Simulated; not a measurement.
# WO₃: a line through an energy map, part 2 of 3

How does the energy of WO3 (P4/nmm, No. 129; 8 atoms in the cell) vary with shift of W1 along [0 0 1], at c/a of the conventional cell at fixed volume = 0.837?

DFT PBEsol, scalar-relativistic, plane waves, PAW. Earlier steps stand in the parts before.

**9. Changed: ecutwfc 350 eV, mp_grid.shift [0.5, 0.5, 0.5]**

input.yaml reads:

```yaml
crystal:
  lattice:
    - [5.1025525112, 0.0, 0.0]
    - [0.0, 5.1025525112, 0.0]
    - [0.0, 0.0, 4.2682851756]
  atoms:
    - { symbol: W, position: [0.5, 0.0, 0.9479716127] }
    - { symbol: W, position: [0.0, 0.5, 0.0520283873] }
    - { symbol: O, position: [0.25, 0.75, 0.0] }
    - { symbol: O, position: [0.75, 0.75, 0.0] }
    - { symbol: O, position: [0.75, 0.25, 0.0] }
    - { symbol: O, position: [0.25, 0.25, 0.0] }
    - { symbol: O, position: [0.5, 0.0, 0.4895444443] }
    - { symbol: O, position: [0.0, 0.5, 0.5104555557] }
basis:
  ecutwfc: "350 eV"
kpoints:
  mp_grid: { grid: [6, 6, 8], shift: [0.5, 0.5, 0.5] }
hamiltonian:
  xc: pbesol
  pseudopotentials: { kind: paw, paw: { folder: soft_1 } }
scf:
  occupations: { method: gaussian, width: 0.05 }
output:
  forces: true
  eigenvalues: true
  stress: true
```

The run is started by

```console
$ dft run input.yaml --threads 2 --pin off --max-ram 4096MiB --backend cpu --events-out ev --progress --plain --runs-dir out
```

Output:

```text
Warning: basis.ecutwfc = 350 eV is below the records' recommended 420 eV, and the density's cutoff is lower with it unless basis.ecutrho_ratio is high enough to keep the records' density cutoff: compare with a run at a higher cutoff
Warning: <dir> the record states the generating functional pbe (its physics header spells it `PBE`), which answers neither for hamiltonian.xc's functional nor for the pbesol family's — results may be inconsistent (PPs are generated against a specific XC)
Warning: <dir> the record states the generating functional pbe (its physics header spells it `PBE`), which answers neither for hamiltonian.xc's functional nor for the pbesol family's — results may be inconsistent (PPs are generated against a specific XC)
Warning: RAYON_NUM_THREADS=2 ignored (pool sized by the plan → 2); use --threads N
Engine: dft, aarch64-unknown-linux-gnu
Pseudopotentials: kind: paw
Pseudopotential: W, paw, valence charge 14, recommended cutoff 420 eV (normal), <dir>
Pseudopotential: O, paw, valence charge 6, recommended cutoff 420 eV (normal), <dir>
Functional definition: PBEsol
  exchange = pbesol_x
  correlation = pbesol_c
Crystal: 8 atoms, lattice volume = 111.129 Å³
Basis set: ecut = 350 eV, 1637 PW (Γ), exchange–correlation on 64×64×54 points (8 copies of the dense FFT grid, shifted against one another)
Bands: 40, of which v1, the nominal top of the filled ones, is band 32 counted from 1 (31 counted from 0)
Symmetry: 16 space group operations
Space group: P4/nmm (ITA 129), of the structure as read, at distance tolerance 4.8e-5 Å
k-points: 24 of 288
Non-local potential: W, projectors of the file, l = 0: 3, l = 1: 2, l = 2: 2, l = 3: 1
Non-local potential: O, projectors of the file, l = 0: 2, l = 1: 2, l = 2: 1
PAW form: soft (Blöchl's): semilocal exchange-correlation on the pseudo side does not see the compensation charge
PAW frozen core: W, regenerated for the run's functional, and the local potential with it (the file was generated under x = pbe(κ = 0.804, μ = 0.2195149727645171), c = pbe(β = 0.06672455060314922))
PAW frozen core: O, regenerated for the run's functional, and the local potential with it (the file was generated under x = pbe(κ = 0.804, μ = 0.2195149727645171), c = pbe(β = 0.06672455060314922))
PAW one-centre angular grid: W, 590 points (default); XC on 64 Gauss nodes
PAW one-centre angular grid: O, 110 points (default); XC on 64 Gauss nodes
Initial density: superposition of atomic densities (chi_scale 0.1, normalization cell, long waves kept (reshape's long-wave potential 0.01 eV rms))
Initial wavefunctions: pseudopotential atomic-orbital guess
Functional: x = pbesol(κ = 0.804, μ = 0.12345679012345678), c = pbesol(β = 0.046)
SCF iter   1: F=—  HF=-23883.110317 eV  |F-HF|=—  |Δ(HF+E_count)|=         —  Δρ=1.18e-1  dr2=1.50e1  ethr=3.10e-3  ⟨swp⟩=5.8  Hψ=3553  notcnv=0  defer=1
preconditioner: auto → Resta (q_TF=auto, 2.489 Å⁻¹)  ε∞=4.9  [insulator: Δε(μ)=2.245 eV  Ē_g=12.404 eV  σ=0.050 eV  W_gap=1.00  n_scr=30 (ndim 8)  ℏωp=24.4 eV  f_vac=0.123  D(μ)=0.00/eV (n_scr^D=0)  ε∞_Penn≈4.9]
SCF iter   2: F=—  HF=-23880.206424 eV  |F-HF|=—  |Δ(HF+E_count)|=    2.90e0  Δρ=5.52e-2  dr2=2.15e0  ethr=3.10e-3  ⟨swp⟩=3.0  Hψ=1977  notcnv=0  defer=59
SCF iter   3: F=—  HF=-23879.897361 eV  |F-HF|=—  |Δ(HF+E_count)|=   3.09e-1  Δρ=2.52e-2  dr2=5.02e-1  ethr=3.10e-3  ⟨swp⟩=2.1  Hψ=1470  notcnv=0  defer=36
automatic band count: iteration 3 solves 39 bands in place of 40: the levels show a gap, and the empty bands left out lie too high to hold charge; the band table lists the bands solved (type scf.n_extra_bands for more)
SCF iter   4: F=—  HF=-23879.851324 eV  |F-HF|=—  |Δ(HF+E_count)|=   4.60e-2  Δρ=1.45e-2  dr2=1.85e-1  ethr=7.85e-4  ⟨swp⟩=2.0  Hψ=1408  notcnv=0  defer=40
SCF iter   5: F=—  HF=-23879.834149 eV  |F-HF|=—  |Δ(HF+E_count)|=   1.72e-2  Δρ=2.76e-3  dr2=1.22e-2  ethr=2.89e-4  ⟨swp⟩=2.1  Hψ=1502  notcnv=0  defer=24
automatic band count: iteration 5 solves 38 bands in place of 39: the levels show a gap, and the empty bands left out lie too high to hold charge; the band table lists the bands solved (type scf.n_extra_bands for more)
SCF iter   6: F=—  HF=-23879.843007 eV  |F-HF|=—  |Δ(HF+E_count)|=   8.86e-3  Δρ=1.00e-3  dr2=1.71e-3  ethr=1.90e-5  ⟨swp⟩=2.0  Hψ=1323  notcnv=0  defer=24
SCF iter   7: F=—  HF=-23879.845558 eV  |F-HF|=—  |Δ(HF+E_count)|=   2.55e-3  Δρ=4.42e-4  dr2=2.76e-4  ethr=2.67e-6  ⟨swp⟩=2.0  Hψ=1299  notcnv=0  defer=24
SCF iter   8: F=—  HF=-23879.845937 eV  |F-HF|=—  |Δ(HF+E_count)|=   3.79e-4  Δρ=8.11e-5  dr2=1.00e-5  ethr=4.32e-7  ⟨swp⟩=2.2  Hψ=1405  notcnv=0  defer=24
SCF iter   9: F=—  HF=-23879.846011 eV  |F-HF|=—  |Δ(HF+E_count)|=   7.45e-5  Δρ=2.36e-5  dr2=8.73e-7  ethr=1.57e-8  ⟨swp⟩=2.0  Hψ=1457  notcnv=0  defer=24
SCF iter  10: F=-23879.846012 eV  HF=-23879.846012 eV  |F-HF|=1.77e-8  |Δ(HF+E_count)|=   9.89e-7  Δρ=3.21e-6  dr2=1.15e-8  ethr=1.56e-10  ⟨swp⟩=6.1  Hψ=4230  notcnv=0
SCF 1 converged in 10 iterations: F = -23879.846012 eV  dr2 = 1.15e-8
SCF converged after 10 iterations
Free energy (F): -23879.846012 eV
Harris-Foulkes:  -23879.846012 eV  (|F-HF|=1.77e-8)
Internal energy: -23879.846012 eV  (E = F + TS)
E sigma→0 (E₀):  -23879.846012 eV
Fermi energy:    6.232263 eV
--- Per-component energies (eV) ---
  E_band       = -721.478862
  E_kinetic    = 1844.389846
  E_local      = -5439.953203  (includes V_loc(G=0)·N_el)
  E_nonlocal   = 268.494190
  E_hartree    = 2094.881699
  E_xc         = -949.138370
  E_vxc        = -996.994931  (∫ρ·V_xc dr)
  E_paw        = -17843.093996  (= ΣΔE_a)
  E_vpaw       = -587.183391  (= ΣTr[D̂ρ^β])
  E_aug_tail   = 0.006634  (compensation charges beyond the density's cutoff)
  E_ewald      = -3856.088254
  E_core_change = 0.655443  (= ΣΔE_core)
  E_smearing   = -0.000000  (= −TS)
  E_closure    = -0.000000  (closes the sum)
  Σ components = -23879.846012   (vs F -23879.846012, Δ=0.00e0)
--- Forces (eV/Å), atoms counted from 1 ---
  atom   1  W      0.00000000     0.00000000    -5.40019341
  atom   2  W      0.00000000     0.00000000     5.40019341
  atom   3  O      0.00000000     0.00000000     0.00000000
  atom   4  O      0.00000000     0.00000000     0.00000000
  atom   5  O      0.00000000    -0.00000000     0.00000000
  atom   6  O      0.00000000     0.00000000     0.00000000
  atom   7  O      0.00000000     0.00000000     3.50558862
  atom   8  O      0.00000000     0.00000000    -3.50558862
  max |Σ_I F_I| component: 7.85e-29 eV/Å
--- Stress (GPa, compression-positive) ---
       29.922096       0.000000       0.000000
        0.000000      29.922096       0.000000
        0.000000       0.000000     -36.858960
  P = ⅓ Tr σ = 7.6617 GPa (76.617 kbar)
--- Band table (eV; the first three rows and the last of 24) ---
  k-point 0: bands = ["-68.8182", "-68.8171", "-33.3584", "-33.3495", "-33.2483", "-33.2390", "-32.8757", "-32.8644", "-13.3013", "-12.6972", "-11.0926", "-10.9028", "-10.3059", "-10.2515", "-2.3992", "-1.6067", "-0.9040", "0.9909", "1.0364", "1.9981", "2.6247", "2.7674", "3.7017", "3.8096", "4.0105", "4.0187", "4.3838", "4.4456", "4.6365", "5.2419", "5.2571", "5.3947", "6.6974", "7.1670", "7.4580", "9.6973", "10.8437", "11.0415"]
  k-point 1: bands = ["-68.8183", "-68.8171", "-33.3582", "-33.3493", "-33.2481", "-33.2389", "-32.8796", "-32.8682", "-13.2888", "-12.6958", "-11.0882", "-10.9007", "-10.1801", "-10.1084", "-2.3984", "-1.6064", "-0.8954", "0.8059", "0.8632", "1.6765", "2.5611", "2.7448", "2.8353", "3.4682", "3.8283", "4.0147", "4.0185", "4.4187", "4.7247", "5.2130", "5.2477", "5.4071", "6.6944", "7.7294", "7.9177", "10.8032", "11.1114", "11.1497"]
  k-point 2: bands = ["-68.8183", "-68.8171", "-33.3579", "-33.3490", "-33.2479", "-33.2386", "-32.8851", "-32.8735", "-13.2719", "-12.6937", "-11.0827", "-10.8977", "-9.9884", "-9.8928", "-2.3981", "-1.6065", "-0.8838", "0.5771", "0.6435", "1.1156", "1.6626", "2.5776", "2.7349", "3.0045", "3.6121", "4.0138", "4.0228", "4.1406", "4.6386", "5.3837", "5.5302", "5.5387", "6.6936", "8.3650", "8.4920", "11.0064", "11.2659", "11.8691"]
  k-point 23: bands = ["-68.8177", "-68.8176", "-33.3655", "-33.3578", "-33.2396", "-33.2315", "-32.8834", "-32.8826", "-12.9993", "-12.8823", "-11.1309", "-10.9455", "-9.7875", "-9.7794", "-2.2200", "-1.8839", "0.3740", "0.4280", "0.8401", "0.8744", "0.9926", "1.4121", "2.8497", "2.9930", "3.1938", "3.3939", "3.4285", "3.4780", "4.0532", "4.5590", "5.7101", "5.7276", "8.7913", "8.8988", "10.1465", "10.4519", "11.1274", "11.3665"]
```

Wall time 5.7 s (2 threads of Arm Neoverse N1, shared host); peak memory 0.36 GiB.

```
    run     ending   energy change  pressure (GPa)  gap (eV)  force (eV/Å)  cycles   time
 step 8  converged               0             7.7      0.45          5.39       9   18 s
variant  converged  +48.0 meV/atom             7.7      0.92          5.40      10  5.7 s
```

Changing the cutoff and k-point mesh moves the energy by +48.0 meV/atom, and the gap on the mesh goes from 0.45 to 0.92 eV. More than one kind of setting changed, and this run alone doesn't tell their shares apart. A gap read on a mesh depends on which points the mesh holds, and a coarse mesh shifts the density too. The log warns that the cutoff is under what these potentials recommend, so the shift holds truncation error. Cost: 10 SCF cycles against 9, 5.7 s against 18 s. The variant is not converged in its settings.

**10. Point (0.10 Å, 0.837)**

input.yaml reads:

```yaml
crystal:
  lattice:
    - [5.1025525112, 0.0, 0.0]
    - [0.0, 5.1025525112, 0.0]
    - [0.0, 0.0, 4.2682851756]
  atoms:
    - { symbol: W, position: [0.5, 0.0, 0.9606803575] }
    - { symbol: W, position: [0.0, 0.5, 0.0393196425] }
    - { symbol: O, position: [0.25, 0.75, 0.0] }
    - { symbol: O, position: [0.75, 0.75, 0.0] }
    - { symbol: O, position: [0.75, 0.25, 0.0] }
    - { symbol: O, position: [0.25, 0.25, 0.0] }
    - { symbol: O, position: [0.5, 0.0, 0.4895444443] }
    - { symbol: O, position: [0.0, 0.5, 0.5104555557] }
basis:
  ecutwfc: 520.0
kpoints:
  mp_grid: { grid: [6, 6, 8] }
hamiltonian:
  xc: pbesol
  pseudopotentials: { kind: paw, paw: { folder: soft_1 } }
scf:
  occupations: { method: gaussian, width: 0.05 }
output:
  forces: true
  stress: true
  eigenvalues: true
  write_density: true
  write_potential: true
  elf: true
  volumetric_format: npy
```

The run is started by

```console
$ dft run input.yaml --threads 2 --pin off --max-ram 4096MiB --backend cpu --events-out ev --progress --plain --runs-dir out
```

Output:

```text
[... 37 lines left out ...]
SCF 1 converged in 9 iterations: F = -23879.680794 eV  dr2 = 2.30e-9
SCF converged after 9 iterations
Free energy (F): -23879.680794 eV
Harris-Foulkes:  -23879.680794 eV  (|F-HF|=7.42e-10)
Internal energy: -23879.680794 eV  (E = F + TS)
E sigma→0 (E₀):  -23879.680794 eV
Entropy (-TS):   -0.000000 eV (-0.000 meV/atom)
Fermi energy:    6.053922 eV
--- Per-component energies (eV) ---
  E_band       = -722.695454
  E_kinetic    = 1838.805018
  E_local      = -5450.995654  (includes V_loc(G=0)·N_el)
  E_nonlocal   = 273.659071
  E_hartree    = 2099.859947
  E_xc         = -947.550714
  E_vxc        = -994.941623  (∫ρ·V_xc dr)
  E_paw        = -17844.721114  (= ΣΔE_a)
  E_vpaw       = -588.941251  (= ΣTr[D̂ρ^β])
  E_aug_tail   = 0.001329  (compensation charges beyond the density's cutoff)
  E_ewald      = -3849.394119
  E_core_change = 0.655443  (= ΣΔE_core)
  E_smearing   = -0.000000  (= −TS)
  E_closure    = 0.000000  (closes the sum)
  Σ components = -23879.680794   (vs F -23879.680794, Δ=0.00e0)
--- Forces (eV/Å), atoms counted from 1 ---
  atom   1  W      0.00000000     0.00000000    -4.62310723
  atom   2  W      0.00000000     0.00000000     4.62310723
  atom   3  O      0.00000000     0.00000000     0.00000000
  atom   4  O      0.00000000     0.00000000     0.00000000
  atom   5  O      0.00000000     0.00000000     0.00000000
  atom   6  O      0.00000000     0.00000000     0.00000000
  atom   7  O      0.00000000     0.00000000     2.97090572
  atom   8  O      0.00000000     0.00000000    -2.97090572
  max |Σ_I F_I| component: 7.22e-29 eV/Å
--- Stress (GPa, compression-positive) ---
       33.256933       0.000000       0.000000
        0.000000      33.256933       0.000000
        0.000000       0.000000     -40.694956
  P = ⅓ Tr σ = 8.6063 GPa (86.063 kbar)
--- Band table (eV; the first three rows and the last of 50) ---
  k-point 0: bands = ["-68.8767", "-68.8751", "-33.4315", "-33.4315", "-33.3087", "-33.3087", "-32.9009", "-32.8862", "-13.4552", "-12.8669", "-10.9070", "-10.9070", "-10.2035", "-10.1421", "-2.6824", "-1.9354", "-1.1128", "1.0262", "1.0262", "2.0276", "2.7513", "2.7513", "3.8453", "4.0486", "4.2122", "4.2122", "4.7000", "4.7000", "4.7433", "5.3848", "5.5060", "5.5060", "6.2147", "6.7583", "6.7583", "9.3519", "10.6050", "10.9105", "10.9105", "12.1156"]
  k-point 1: bands = ["-68.8767", "-68.8751", "-33.4314", "-33.4314", "-33.3086", "-33.3086", "-32.9030", "-32.8882", "-13.4492", "-12.8662", "-10.9057", "-10.9057", "-10.1346", "-10.0632", "-2.6823", "-1.9351", "-1.1083", "0.9238", "0.9238", "1.9027", "2.7465", "2.7465", "3.4423", "3.8310", "4.1856", "4.2119", "4.2119", "4.7346", "4.7346", "5.3015", "5.3015", "5.3851", "6.2157", "7.1883", "7.1883", "10.1727", "10.9505", "10.9505", "11.3581", "12.1159"]
  k-point 2: bands = ["-68.8767", "-68.8752", "-33.4312", "-33.4312", "-33.3084", "-33.3084", "-32.9080", "-32.8930", "-13.4351", "-12.8645", "-10.9026", "-10.9026", "-9.9590", "-9.8642", "-2.6819", "-1.9342", "-1.0974", "0.7012", "0.7012", "1.4996", "2.2618", "2.7469", "2.7469", "3.3717", "3.7967", "4.2118", "4.2118", "4.4463", "4.4463", "5.3859", "5.4614", "5.4614", "6.2181", "7.9147", "7.9147", "11.0676", "11.0676", "11.7331", "12.1166", "12.7443"]
  k-point 49: bands = ["-68.8760", "-68.8760", "-33.4401", "-33.4401", "-33.2997", "-33.2997", "-32.9074", "-32.9074", "-13.0991", "-13.0991", "-10.9554", "-10.9554", "-9.6185", "-9.6185", "-2.3566", "-2.3566", "0.3366", "0.3366", "0.8422", "0.8422", "1.2101", "1.2101", "2.9904", "2.9904", "3.3193", "3.3193", "3.4286", "3.4286", "4.1090", "4.1090", "5.8340", "5.8340", "8.7545", "8.7545", "10.4205", "10.4205", "11.2794", "11.2794", "13.4109", "13.4109"]
```

It took 26 s on 2 threads of Arm Neoverse N1, shared host; peak memory 0.52 GiB.

Density in a lattice plane of the grid's cell (edges 5.10 and 4.27 Å, at 0.000 of the third edge), which holds W and O.

Values in e/Å³, 10 rows by 12 columns:
```
0.02 0.04 0.10 0.23 1.03 4.75 5.59 4.75 1.03 0.23 0.10 0.04
0.01 0.02 0.05 0.12 0.37 1.60 2.74 1.60 0.37 0.12 0.05 0.02
0.01 0.01 0.02 0.07 0.23 0.62 0.96 0.62 0.23 0.07 0.02 0.01
0.00 0.01 0.02 0.08 0.38 1.71 3.37 1.71 0.38 0.08 0.02 0.01
0.00 0.00 0.02 0.09 0.58 4.01 8.50 4.01 0.58 0.09 0.02 0.00
0.00 0.00 0.01 0.07 0.40 2.16 4.57 2.16 0.40 0.07 0.01 0.00
0.01 0.01 0.02 0.05 0.18 0.55 0.90 0.55 0.18 0.05 0.02 0.01
0.01 0.02 0.04 0.09 0.17 0.41 0.64 0.41 0.17 0.09 0.04 0.02
0.02 0.04 0.09 0.19 0.49 2.21 3.82 2.21 0.49 0.19 0.09 0.04
0.02 0.05 0.13 0.29 1.19 5.12 5.44 5.12 1.19 0.29 0.13 0.05
```
Columns run along the first of these edges and rows up along the second, over one cell in 12 and 10 even steps from the bottom left corner. Atoms in the plane (fractional): W at (0.50, 0.96), O at (0.50, 0.49).

ELF in the same plane.

Values, 10 rows by 12 columns:
```
0.00 0.02 0.06 0.10 0.34 0.70 0.30 0.70 0.34 0.10 0.06 0.02
0.00 0.01 0.04 0.08 0.15 0.47 0.56 0.47 0.15 0.08 0.04 0.01
0.00 0.01 0.02 0.09 0.27 0.39 0.41 0.39 0.27 0.09 0.02 0.01
0.00 0.00 0.03 0.26 0.65 0.79 0.72 0.79 0.65 0.26 0.03 0.00
0.00 0.00 0.05 0.38 0.76 0.75 0.26 0.75 0.76 0.38 0.05 0.00
0.00 0.00 0.02 0.22 0.67 0.81 0.70 0.81 0.67 0.22 0.02 0.00
0.00 0.00 0.01 0.05 0.27 0.59 0.69 0.59 0.27 0.05 0.01 0.00
0.00 0.01 0.03 0.06 0.08 0.15 0.23 0.15 0.08 0.06 0.03 0.01
0.00 0.02 0.05 0.10 0.16 0.61 0.73 0.61 0.16 0.10 0.05 0.02
0.00 0.02 0.06 0.11 0.34 0.65 0.13 0.65 0.34 0.11 0.06 0.02
```
Columns run along the first of these edges and rows up along the second, over one cell in 12 and 10 even steps from the bottom left corner. Atoms in the plane (fractional): W at (0.50, 0.96), O at (0.50, 0.49).

Both are smooth fields of the valence electrons: close to the nuclei they are not physical.

Maxima of ELF outside the ion cores: 0.83 in the shell around O, 0.6 Å from O; 0.82 beside O, off the lines to its neighbours, 0.6 Å from O.

Energy on the map's scale: 356 meV/atom.

(Part 2 of 3 ends here.)
